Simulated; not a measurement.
MgO2: the effect of exact exchange

MgO2:

```
Mg O
1.0
     1.60476    0.92651    3.49398
    -1.60476    0.92651    3.49398
     0.00000   -1.85302    3.49398
Mg O
1 2
Direct
  0.00000 0.00000 0.00000
  0.57121 0.57121 0.57121
  0.42879 0.42879 0.42879
```

The cell comes from a database or a generator and needn't be the stable form of this composition.

Alike in all runs:

```yaml
Program: an electronic-structure code
Task: single point
Functional: HSE06 form with a typed share of exact exchange
Potentials_or_basis: built-in PAW
Cutoff: "420 eV (not typed: the program's choice for these potentials)"
k_mesh: 5 × 5 × 5
Occupations: fermi-dirac, width 0.05 eV
Spin: no spin polarisation
```

```tsv
exact exchange	gap on the mesh (eV)	pressure (GPa)	largest force (eV/Å)
0.05	?	?	?
0.1	3.44	-3.2	0.46
0.15	3.89	-4.4	0.64
0.2	4.33	-5.6	0.82
```

**Question.** What does the run with exact exchange 0.05 give?

**Answer.** gap on the mesh 3.01 eV; pressure -1.9 GPa; largest force 0.27 eV/Å.

Worked out: A straight line through the other rows of the gap on the mesh, of slope 8.9 eV per unit of exact exchange, extrapolates to 3.00 eV, against the run's 3.01. A straight line through the other rows of the pressure, of slope -24 GPa per unit of exact exchange, extrapolates to -2.0 GPa, against the run's -1.9. A straight line through the other rows of the largest force, of slope 3.6 eV/Å per unit of exact exchange, extrapolates to 0.28 eV/Å, against the run's 0.27.

Caveats: all runs use coarse meshes; odd divisions of the mesh miss points on the zone boundary, where band edges often lie, so the gap on the mesh can be too wide; the PAW data sets come from PBE, with cores solved anew for the run's functional, which leaves a small shift of forces and pressure; the thresholds are loose for stress.

A k mesh can miss the band edges.

Timing: 4 timed runs behind this (inputs of 3 atoms) took 5.3 to 5.5 s of wall time each, on 2 threads of Intel Xeon 6975P-C (Granite Rapids). Launch command: `dft run input.yaml --threads 2 --pin off --max-ram 5632MiB --backend cpu --events-out ev --progress --plain --runs-dir out`. The hosts were shared with other jobs. The program was a development build.
